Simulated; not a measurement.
Sn on a Hf site in HfSiO4

Computed with a plane-wave PAW code (scalar-relativistic, PAW set soft_2): PBE, no spin polarisation, 420 eV cutoff, k-mesh 2×2×2.

The relaxed host crystal (Kohn–Sham gap 5.31 eV):

```yaml
crystal:
  lattice:
    - [-3.32245, 3.32245, 3.00747]
    - [3.32245, -3.32245, 3.00747]
    - [3.32245, 3.32245, -3.00747]
  atoms:
    - { symbol: Hf, position: [0.00000, 0.00000, 0.00000] }
    - { symbol: Hf, position: [0.75000, 0.25000, 0.50000] }
    - { symbol: Si, position: [0.25000, 0.75000, 0.50000] }
    - { symbol: Si, position: [0.50000, 0.50000, 0.00000] }
    - { symbol: O, position: [0.13473, 0.31894, 0.81579] }
    - { symbol: O, position: [0.06894, 0.75315, 0.68421] }
    - { symbol: O, position: [0.06894, 0.38473, 0.31579] }
    - { symbol: O, position: [0.50315, 0.31894, 0.18421] }
    - { symbol: O, position: [0.68106, 0.49685, 0.81579] }
    - { symbol: O, position: [0.61527, 0.93106, 0.68421] }
    - { symbol: O, position: [0.24685, 0.93106, 0.31579] }
    - { symbol: O, position: [0.68106, 0.86527, 0.18421] }
```

Supercell of 36 atoms, rows of the matrix [[0,-1,-1],[1,0,1],[-2,-1,0]] times the cell vectors; Sn on a Hf site at (0.000, 0.000, 0.000) in fractions of the cell above. Atoms are relaxed at the host's cell. The cell loses 1 of its 6 Hf, so this is a heavily doped crystal.

Distances from the Sn atom (Å), by shell of the perfect crystal:

```csv
shell,perfect crystal,"relaxed, charge 0"
4 O,2.14,2.14
4 O,2.28,2.29
2 Si,3.01,3.01
```

```
charge  gap of the cell on the mesh (eV)           carriers
     0                              3.03  none in the bands
```

On this mesh the host's own supercell has a gap of 5.32 eV.

Formation energy of the neutral defect: 6.56 eV, taking atoms from and to the elements' standard states (no corrections for gases), so it belongs to those chemical potentials alone.

Relaxed cell at charge 0:

```
HfSiO4 Sn_Hf charge 0
1.0
    -6.6449    0.0000    0.0000
     0.0000    6.6449    0.0000
     3.3225   -3.3225   -9.0224
Sn Hf Si O
1 5 6 24
Direct
  0.0000 0.0000 0.0000
  0.3336 0.3336 0.6672
  0.6664 0.6664 0.3328
  0.2500 0.7500 0.5000
  0.5841 0.0841 0.1681
  0.9159 0.4159 0.8319
  0.7500 0.2500 0.5000
  0.0832 0.5832 0.1664
  0.4168 0.9168 0.8336
  0.8330 0.8330 0.6660
  0.1670 0.1670 0.3340
  0.5000 0.5000 0.0000
  0.8929 0.7074 0.7857
  0.2273 0.0429 0.4545
  0.5605 0.3766 0.1210
  0.6256 0.3101 0.6202
  0.9595 0.6434 0.2869
  0.2956 0.9784 0.9569
  0.9946 0.3101 0.6202
  0.3274 0.6434 0.2869
  0.6613 0.9784 0.9569
  0.2273 0.4117 0.4545
  0.5605 0.7444 0.1210
  0.8929 0.0783 0.7857
  0.9571 0.7727 0.5455
  0.2926 0.1071 0.2143
  0.6234 0.4395 0.8790
  0.6899 0.3744 0.3798
  0.0216 0.7044 0.0431
  0.3566 0.0405 0.7131
  0.6899 0.0054 0.3798
  0.0216 0.3387 0.0431
  0.3566 0.6726 0.7131
  0.9217 0.1071 0.2143
  0.2556 0.4395 0.8790
  0.5883 0.7727 0.5455
```

Caveats: semilocal functionals make gaps too small, which shifts levels too; small supercell, so energies and levels can be off by tenths of an eV; the atoms kept the symmetry of the start, so a distorted state could lie lower.

Run times: 5 of the runs behind this (inputs of 12 to 36 atoms) took 2.7 to 15 s of wall time each (median 8.1 s), on 8 threads of Arm Neoverse V2. For example: PBE single point (36 atoms), 2.7 s; PBE cell relaxation (2 runs, 12 atoms), 4.9 to 10 s each; PBE relaxation (36 atoms), 15 s. Launch command: `dft run input.yaml --threads 8 --pin off --max-ram 16384MiB --backend cpu --events-out ev --progress --plain --runs-dir out`. Each time covers all that its run computed. The machines were shared, and the program was a development build.
